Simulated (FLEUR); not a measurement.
Crystal: CdTe.

```
Te Cd
1.0
     4.63327    0.00000    0.00000
    -2.31663    4.01253    0.00000
     0.00000    0.00000    7.60243
Te Cd
2 2
Direct
  0.66667 0.33333 0.87464
  0.33333 0.66667 0.37464
  0.66667 0.33333 0.50036
  0.33333 0.66667 0.00036
```

Measurements of this composition are mostly on another form, of space group No. 216.

Base run:

* Program: FLEUR MaX-R8.1 (later development tree)
* Functional: PBEsol
* Potentials or basis: all-electron
* Basis: FLAPW
* Kmax: 4.15 1/bohr
* k mesh: 7 × 7 × 4
* Occupations: fermi-dirac, width 0.05 eV
* Spin: no spin polarisation

Its results: band gap on the k mesh 0.58 eV, direct.

The run is repeated on the same cell with these changes: functional from PBEsol to r2SCAN. What comes out?

Band gap on the k mesh 1.23 eV, direct.

r2SCAN gives the wider gap, since meta-GGAs in the generalised Kohn-Sham scheme recover part of the derivative discontinuity.

Caveats: spin-orbit coupling is left out, which moves the levels of the heavy elements; the meta-GGA is that of a development version, with a GGA for the radial functions and cores and without core tails (some runs).

Wall times with 4 atoms in the input: PBEsol band structure, 2.7 min on 4 MPI ranks of Intel Xeon Platinum 8488C (Sapphire Rapids); r2SCAN band structure, 12 min on 4 MPI ranks of Intel Xeon at 2.5 GHz (Skylake/Cascade Lake). This isn't a like-for-like benchmark. The hosts were shared with other jobs, which can slow a run.
